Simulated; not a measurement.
A Ga₇Se₁₂ cell: a crystal with Ga atoms taken out, relaxed.

```yaml
crystal:
  lattice:
    - [-6.67120, -0.04920, 0.15269]
    - [-1.07169, 5.66472, -6.03594]
    - [-1.15902, -5.87080, -6.21037]
  atoms:
    - { symbol: Ga, position: [0.53801, 0.25492, 0.75508] }
    - { symbol: Ga, position: [0.03614, 0.75507, 0.24349] }
    - { symbol: Ga, position: [0.27738, 0.99778, 0.50583] }
    - { symbol: Ga, position: [0.76157, 0.49009, 0.00701] }
    - { symbol: Ga, position: [0.50586, 0.91575, 0.07702] }
    - { symbol: Ga, position: [0.23440, 0.33994, 0.17722] }
    - { symbol: Ga, position: [0.74108, 0.82717, 0.65916] }
    - { symbol: Se, position: [0.21832, 0.19205, 0.69661] }
    - { symbol: Se, position: [0.69568, 0.68501, 0.20494] }
    - { symbol: Se, position: [0.42577, 0.45758, 0.94235] }
    - { symbol: Se, position: [0.93809, 0.96411, 0.43546] }
    - { symbol: Se, position: [0.21428, 0.53080, 0.37046] }
    - { symbol: Se, position: [0.74494, 0.01662, 0.86266] }
    - { symbol: Se, position: [0.47023, 0.11820, 0.27308] }
    - { symbol: Se, position: [0.92878, 0.56527, 0.73774] }
    - { symbol: Se, position: [0.77838, 0.40087, 0.57612] }
    - { symbol: Se, position: [0.19406, 0.86067, 0.99929] }
    - { symbol: Se, position: [0.93961, 0.24993, 0.10046] }
    - { symbol: Se, position: [0.43447, 0.74659, 0.59718] }
```

Theory: DFT PBEsol, scalar-relativistic, plane waves, PAW.

Settings: cutoff 420 eV, Γ-centred mesh 5×4×4 on the computed 19-atom cell, Gaussian smearing of 0.10 eV; no spin polarisation.

Task: Describe its local order.

Result: Counting as bonded all pairs within 1.2 times the summed covalent radii, but none from a metal cation to another cation:

```tsv
atom → neighbour	mean count	mean length (Å)	spread (Å)
Ga → Se	4.00	2.43	0.05
Se → Ga	2.33	2.43	0.05
Se → Se	0.17	2.40	0.00
```

Angles between all pairs of such bonds at an atom (mean ± spread): 109 ± 6° at Ga, 104 ± 4° at Se.

Task: Does it have a gap?

Result: It has no gap on the mesh. Levels at Γ next to the Fermi level (eV from it): -1.10, -0.96, -0.72, -0.62, -0.48, -0.12, 0.04, 0.12, 1.48, 1.57, 2.13, 2.69. It lies 0.45 eV/atom below the elements' standard states (static lattices, no corrections for gases).

Spin polarisation was left out, and a magnetic state may lie lower.

Cost: 2 runs of about 28 core-minutes in all (earlier runs that led there not counted), on AMD EPYC 7R43 (Zen 3) (shared hosts).